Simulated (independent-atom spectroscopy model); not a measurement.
# Ni₃Sb: photoelectron survey

Material: Ni₃Sb, density 9.498 g/cm³ (from a cell in the Crystallography Open Database). Peak areas are calculated for a homogeneous solid (computed cross sections, dipole angular factors, TPP-2M paths, tabulated binding energies of the elements, no chemical shifts). The TPP-2M gap parameter is set to 0, which shortens the paths if the solid is an insulator. Listed are full shells bound by more than 14 eV, with kinetic energy above 150 eV and area above 1 % of the strongest (a doublet is listed only if both partners pass the cuts on binding and kinetic energy, and then whole if its stronger partner passes 1 %); Auger lines and the 2s levels of N, O and F are left out, and shallow levels are bands in real solids.

Conditions: photon energy 1486.7 eV, 90° between source and analyser.

Peaks as binding energy (eV) (assignment, relative intensity): 32.1 (Sb 4d5/2, 7.8), 33.3 (Sb 4d3/2, 5.4), 66.2 (Ni 3p3/2, 18.7), 68.0 (Ni 3p1/2, 9.7), 95.6 (Sb 4p, 12.6), 110.8 (Ni 3s, 12.2), 153.2 (Sb 4s, 3.8), 528.2 (Sb 3d5/2, 48.6), 537.5 (Sb 3d3/2, 33.4), 766.4 (Sb 3p3/2, 25.9), 812.7 (Sb 3p1/2, 11.9), 852.7 (Ni 2p3/2, 100.0), 870.0 (Ni 2p1/2, 50.6), 940.0 (Sb 3s, 8.0), 1008.6 (Ni 2s, 33.4).
